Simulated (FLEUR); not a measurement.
CuCl2: single point with PBEsol+U

CuCl2:

```
CELL_PARAMETERS angstrom
4.52065 0.00000 0.00000
0.00000 4.52065 0.00000
0.00000 0.00000 4.31771
ATOMIC_POSITIONS crystal
Cu 0.00000 0.00000 0.00000
Cl 0.00000 0.50000 0.00000
Cl 0.50000 0.00000 0.00000
```

Measurements of this composition are mostly on another form, of space group No. 12.

| Item | Value |
| --- | --- |
| Program | FLEUR MaX-R8.1 (later development tree) |
| Task | single point |
| Functional | PBEsol |
| Potentials or basis | all-electron |
| Basis | FLAPW |
| Kmax | 5.33 1/bohr |
| k mesh | 5 × 5 × 5 |
| Occupations | fermi-dirac, width 0.05 eV |
| Spin | no spin polarisation |
| Hubbard terms | Cu d U = 2 eV |

| Property | Result |
| --- | --- |
| Band gap on the k mesh | none (metal or under the smearing width) |
| Valence electrons inside the program's atomic spheres | Cu 17.47; Cl 4.46 (radii Cu 2.08, Cl 1.84 bohr) |

Levels at points of the mesh, in eV from the Fermi level:
```csv
k point,band 15,band 16,band 17,band 18,band 19,band 20
"(0.00, 0.00, 0.00)",-0.90,-0.77,-0.77,2.61,6.23,9.24
```

Eigenvalues of the final occupation matrices:
```tsv
site	spin	trace	eigenvalues
atom type 1	1	9.02	1.53 1.85 1.88 1.88 1.88
```

Core levels (eV from the Fermi level):
```
atom                                                    levels
1 Cu  1s1/2 -8837.6, 2s1/2 -1058.0, 2p1/2 -926.7, 2p3/2 -906.3
2 Cl   1s1/2 -2739.0, 2s1/2 -244.7, 2p1/2 -185.1, 2p3/2 -183.4
3 Cl   1s1/2 -2739.0, 2s1/2 -244.7, 2p1/2 -185.1, 2p3/2 -183.4
```

It took 4 min on 1 thread of Intel(R) Xeon(R) 6975P-C (Granite Rapids), with other jobs on the host, peak memory 0.16 GiB.

Caveat: an odd number of electrons without spin polarisation forces a metal; a magnetic or distorted state may lie lower; the run has no spin polarisation; U without spin polarisation on a metal has little footing.
